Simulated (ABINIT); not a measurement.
Crystal: AlGaN2.

```
Ga Al N
1.0
     3.14528    0.00000    0.00000
    -1.57264    2.72389    0.00000
     0.00000    0.00000    5.09689
Ga Al N
1 1 2
Direct
  0.66667 0.33333 0.49717
  0.00000 0.00000 0.99926
  0.00000 0.00000 0.62816
  0.66667 0.33333 0.11180
```

The cell comes from a database or a generator and needn't be the stable form of this composition.

- Program: ABINIT 10.8.3 (patched build)
- Task: relaxation of cell and atoms
- Functional: LDA
- Potentials or basis: JTH PAW LDA v2.0
- Cutoff: 707 eV
- k mesh: 10 × 10 × 5
- Occupations: fermi-dirac, width 0.05 eV
- Spin: no spin polarisation

At the start: pressure -5.0 GPa; volume 10.92 Å³/atom.

Question: Where does the relaxation end?

Answer: Over 7 steps the energy falls by 4.6 meV/atom and the volume is 10.64 Å³/atom (-2.5 %); space group P3m1 (No. 156, to 0.05 Å).

The path:
```tsv
step	energy change (eV)	largest force (eV/Å)	pressure (GPa)	volume (Å³)
1	0.0000	0.1526	-5.04	43.67
2	-0.0153	0.1077	-2.06	43.00
3	-0.0184	0.0559	0.11	42.54
4	-0.0185	0.0410	0.05	42.55
5	-0.0185	0.0038	-0.01	42.56
6	-0.0185	0.0026	0.00	42.56
7	-0.0185	0.0007	0.00	42.56
```

Final structure:
```
Ga Al N
1.0
     3.11849    0.00000    0.00000
    -1.55925    2.70069    0.00000
     0.00000    0.00000    5.05369
Ga Al N
1 1 2
Direct
  0.66667 0.33333 0.49714
  0.00000 0.00000 0.99940
  0.00000 0.00000 0.62706
  0.66667 0.33333 0.11280
```

The LDA cell relaxation behind this (4 atoms in its input) needed 7.7 min (wall time) on one thread of Arm Neoverse V2. The command was `abinit run.abi > log 2>&1`. The host was shared, so the time is rough.
